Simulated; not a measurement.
# ⁶⁷Zn fingerprints of the forms of Na3ZnPCO7

All values are calculated (DFT, PBE, plane waves and PAW, scalar-relativistic, 420 eV cutoff), not measured. Q(⁶⁷Zn) = 122.0 mb, I = 5/2. The cells come from the Materials Project (computed, not necessarily observed phases), with the atoms as given. Forces reach 0.5 eV/Å in them. Spin–orbit coupling is left out.

Q: Rank the structures by their largest ⁶⁷Zn |C_Q|, smallest first.
A.
Na3ZnPCO7
```cif
data_Na3ZnPCO7
_symmetry_space_group_name_H-M 'P2_1'
_symmetry_Int_Tables_number 4
_cell_length_a 5.3119
_cell_length_b 6.6023
_cell_length_c 8.9947
_cell_angle_alpha 90.000
_cell_angle_beta 90.947
_cell_angle_gamma 90.000
loop_
_atom_site_label
_atom_site_type_symbol
_atom_site_symmetry_multiplicity
_atom_site_Wyckoff_symbol
_atom_site_fract_x
_atom_site_fract_y
_atom_site_fract_z
Na1 Na 2 a 0.0069 0.5117 0.0021
Na2 Na 2 a 0.4455 0.8087 0.1686
Na3 Na 2 a 0.4961 0.5090 0.4883
Zn Zn 2 a 0.0170 0.2598 0.2991
P P 2 a 0.9802 0.7601 0.3460
C C 2 a 0.4916 0.2594 0.1512
O13 O 2 a 0.3269 0.2561 0.0421
O14 O 2 a 0.7328 0.2576 0.1196
O15 O 2 a 0.0680 0.9476 0.2532
O16 O 2 a 0.0601 0.5717 0.2528
O17 O 2 a 0.4208 0.2605 0.2877
O18 O 2 a 0.6950 0.7671 0.3704
O19 O 2 a 0.1294 0.7561 0.4980
```
B.
Na3ZnPCO7
Space group P2_1/m (No. 11); a = 5.1820, b = 6.7196, c = 8.9703 Å, β = 90.03°.

```csv
site,Wyckoff,site symmetry,x,y,z
Na1,2e,m,0.2396,0.7500,0.0828
Na2,4f,1,0.7515,0.9987,0.2604
Zn,2e,m,0.2177,0.2500,0.3624
P,2e,m,0.2957,0.7500,0.4146
C,2e,m,0.2642,0.2500,0.0633
O13,2e,m,0.7143,0.7500,0.0811
O14,2e,m,0.0376,0.2500,0.1255
O15,2e,m,0.4686,0.2500,0.1475
O16,4f,1,0.2187,0.9354,0.3202
O18,2e,m,0.5958,0.7500,0.4378
O19,2e,m,0.8344,0.2500,0.4297
```

A: B (5.18 MHz), A (7.80 MHz).

Timing: of two timed runs behind this (inputs of 26 atoms), the shorter needed 42 s of wall time and the longer 75 s, on one thread of Arm Neoverse V2 or Intel Xeon 6975P-C (Granite Rapids). Launch command: `dft run input.yaml --threads 1 --pin off --max-ram 2560MiB --backend cpu --events-out ev --progress --plain --runs-dir out`. The hosts were shared, and the program was a development build.
